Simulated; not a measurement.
Fixed-spin-moment curve of CrN

We look at CrN: an experimental structure (space group Fm-3m), with 2 atoms per cell. Source: COD entry 1008956, which need not be the ambient phase.

```
Cr N
1.0
     0.00000    2.07400    2.07400
     2.07400    0.00000    2.07400
     2.07400    2.07400    0.00000
Cr N
1 1
Direct
  0.00000 0.00000 0.00000
  0.50000 0.50000 0.50000
```

Numbers behind element symbols give the atom's place in this list.

Theory: DFT, PBE, PAW, plane waves, scalar-relativistic (development build ahead of 0.2.0).

* Plane-wave cutoff: 420 eV
* k-point mesh: 8×8×8 (Γ-centred)
* Occupations: Fermi–Dirac smearing, 0.02 eV
* Valence electrons: 19

Site moments are integrals over atomic spheres and don't add up to the total.

For a metal this mesh leaves errors of several meV/atom.

Each run fixes N↑ − N↓ and starts with that moment spread in parallel over the Cr atoms; no search for lower states follows. Energies are free energies per cell above the lowest run, the runs with a free moment included. A row is the solution that its start led to, not a proven minimum at that M. The run at M = 0 starts without moments and gives the spin-unpolarised solution. The cell holds one magnetic atom, so only parallel order fits; orders in a larger cell may lie lower. The program warns that the SCF threshold is loose for stress, so pressures can be off by 0.1 GPa or more.

The run at M = 1.94 μB took 0.88 s on 2 threads of x86-64 server CPU, on a shared host, peak memory 0.33 GiB.

```csv
fixed M (μB/cell),F − F(lowest) (meV/cell),moments of Cr1 N2 (μB),pressure (GPa)
0.00,324,0.00 0.00,-20.7
0.48,295,0.46 -0.04,-20.1
0.97,212,0.91 -0.07,-18.1
1.45,117,1.34 -0.08,-14.6
1.94,51,1.74 -0.07,-8.5
2.42,3,2.10 -0.03,-1.2
2.90,73,2.41 0.03,8.9
3.39,745,2.58 0.24,20.3
3.87,1780,2.76 0.45,34.5
```

The lowest fixed-moment run is the one at M = 2.42 μB (3 meV). With the constraint released: “usual moment scaled by 0.1, free total moment [Cr1 0.30 μB]” ends at 2.50 μB, 0 meV; “usual moment, free total moment [Cr1 3.00 μB]” ends at 2.50 μB, 0 meV.
